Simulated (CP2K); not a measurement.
The system is ZrTiN2.

```
Zr Ti N
1.0
     3.07216    0.00000    0.00000
     0.00000    3.07216    0.00000
     0.00000    0.00000    4.33742
Zr Ti N
1 1 2
Cartesian
  0.0000 0.0000 0.0000
  1.5361 1.5361 2.1687
  1.5361 1.5361 0.0000
  0.0000 0.0000 2.1687
```

The cell comes from a database or a generator and needn't be the stable form of this composition.

The cell isn't the ideal one: volume scaled by 0.92.

| Property | Result |
| --- | --- |
| Program | CP2K 2026.2 |
| Task | relaxation of cell and atoms |
| Functional | RPBE |
| Dispersion | D4 |
| Potentials or basis | POTENTIAL_UZH Zr GTH-PBE-q12, Ti GTH-PBE-q12, N GTH-PBE-q5; TZVP-MOLOPT-PBE-GTH basis |
| Density cutoff | 6123 eV |
| k mesh | 8 × 8 × 6 |
| Occupations | fermi-dirac, width 0.1 eV |
| Spin | no spin polarisation |

At the start: pressure 14.2 GPa; volume 10.23 Å³/atom.

Q: How do energy, volume and symmetry change on relaxing?

A: Over 10 steps the energy falls by 27.7 meV/atom and the volume is 10.75 Å³/atom (+5.0 %); space group P4/mmm (No. 123, to 0.05 Å).

Step by step:
```tsv
step	energy change (eV)	largest force (eV/Å)	volume (Å³)
1	0.0000	0.0000	40.94
2	-0.0364	0.0000	41.34
3	-0.1049	0.0000	42.79
4	-0.1072	0.0000	42.93
5	-0.1090	0.0000	43.02
6	-0.1110	0.0000	43.10
7	-0.1115	0.0000	43.08
8	-0.1110	0.0003	43.02
9	-0.1108	0.0001	43.00
10	-0.1108	0.0001	43.00
```

Final structure:
```yaml
crystal:
  lattice:
    - [3.12215, 0.00000, 0.00000]
    - [0.00000, 3.12215, 0.00000]
    - [0.00000, 0.00000, 4.41117]
  atoms:
    - { symbol: Zr, position: [0.00000, 0.00000, 0.00000] }
    - { symbol: Ti, position: [0.50000, 0.50000, 0.50000] }
    - { symbol: N, position: [0.50000, 0.50000, 0.00000] }
    - { symbol: N, position: [0.00000, 0.00000, 0.50000] }
```

Caveat: the potentials were made for another functional, which shifts forces and pressure; the basis of atomic orbitals isn't converged, which shifts pressures, moduli and gaps; pairwise dispersion overbinds metals, which lowers pressure and volume.

Time and hardware: the RPBE+D4 cell relaxation behind this (4 atoms in its input) took 16 min on one thread of Arm Neoverse V2. The command was `OMP_NUM_THREADS=1 cp2k.psmp -i zrtin2_vcrelax.inp -o zrtin2_vcrelax.out`. The host was shared, so the time is rough.
